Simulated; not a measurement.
HfO2: the effect of functional

The system is HfO2.

```xyz
6
Lattice="3.5580 0.0000 0.0000 0.0000 3.5580 0.0000 0.0000 0.0000 5.1719" Properties=species:S:1:pos:R:3 pbc="T T T"
Hf    0.0000    0.0000    0.0000
Hf    1.7790    1.7790    2.5859
O     0.0000    1.7790    1.0199
O     1.7790    0.0000    1.5660
O     1.7790    0.0000    4.1519
O     0.0000    1.7790    3.6059
```

Measurements of this composition are mostly on another form, of space group No. 14.

Alike in all runs:

| Item | Value |
| --- | --- |
| Program | unnamed code |
| Task | band structure |
| Potentials or basis | all-electron LAPW, scalar-relativistic |
| Cutoff | 409 eV (chosen from the basis error) |
| Basis error allowed | 0.002 eV/atom |
| k mesh | 8 × 8 × 5 |
| Occupations | fermi-dirac, width 0.05 eV |
| Spin | no spin polarisation |

```tsv
functional	gap on the mesh (eV)	pressure (GPa)	largest force (eV/Å)
PBEsol	?	?	?
LDA	4.56	-4.6	0.03
r2SCAN	5.31	4.1	0.06
```

What does the run with functional PBEsol give?

gap on the mesh 4.65 eV; pressure 1.9 GPa; largest force 0.09 eV/Å.

Caveats: spin-orbit coupling is left out, which moves the levels of the heavy elements.

Runs at the PBE level aren't shown here.

Wall times with 6 atoms in the input: PBEsol band structure, 19 s; r2SCAN band structure, 20 s; LDA band structure, 20 s. They ran on 4 threads of Intel Xeon 6975P-C (Granite Rapids). The times give a sense of scale, and aren't a controlled comparison. The hosts were shared, and the program was a development build.
